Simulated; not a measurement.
Relaxed bulk NiO₂:

```
CELL_PARAMETERS angstrom
2.43665 -1.40682 -0.00038
2.43665 1.40682 -0.00038
-1.60732 0.00000 4.48146
ATOMIC_POSITIONS crystal
Ni 0.00000 0.00000 0.00000
O 0.73597 0.73597 0.21012
O 0.26403 0.26403 0.78988
```

Miller indices refer to the conventional cell of C2/m (No. 12), a = 4.873 Å, b = 2.814 Å, c = 4.761 Å, α = 90.00°, β = 109.74°, γ = 90.00°. The bulk's gap is 0.89 eV.

The (001) slab of 9 planes, 10.8 Å thick with 15 Å of vacuum as cut; outer planes O (top) and O (bottom).

Theory: DFT PBE+D3(BJ), scalar-relativistic, plane waves, PAW. Settings: cutoff 420 eV, Γ-centred mesh 12×12×1 on the computed 9-atom cell, Gaussian smearing of 0.05 eV; no spin polarisation. The cell repeats along c with a dipole correction in the vacuum.

With the atoms at the bulk's places:

- Surface energy (mean of both faces): 0.17 J/m²
- Gap of the slab on the mesh: 1.02 eV
- Bulk valence band top under the vacuum level: 7.91 eV
- Bulk conduction band bottom under the vacuum level: 7.02 eV

(1) What changes when all atoms relax within this surface cell and its symmetry?

## Answers

(1) The energy changes by under 0.001 J/m² a face, and the largest move is 0.02 Å.

For the relaxed slab, the surface energy (mean of both faces) is 0.17 J/m², the gap of the slab on the mesh is 1.03 eV and the bulk valence band top under the vacuum level is 7.92 eV. The bulk conduction band bottom under the vacuum level is 7.03 eV.

```csv
plane (bottom to top),atoms,"spacing to next, bulk (Å)",relaxed (Å),change (%)
1,O,0.942,0.945,+0.4
2,Ni,0.942,0.941,0.0
3,O,2.598,2.611,+0.5
4,O,0.942,0.942,0.0
5,Ni,0.942,0.942,0.0
6,O,2.598,2.611,+0.5
7,O,0.942,0.941,0.0
8,Ni,0.942,0.945,+0.4
9,O,,,
```

Wall times, where recorded: PBE+D3(BJ) cell relaxation (3 atoms), 27 s on 2 threads of Intel Xeon Platinum 8259CL (Skylake/Cascade Lake); PBE+D3(BJ) single point (9 atoms), 1.8 min on one thread (processor not recorded); PBE+D3(BJ) relaxation (9 atoms), 4.2 min on one thread (processor not recorded). This isn't a like-for-like benchmark. Some hosts were shared, so the times are rough. The program was a development build.
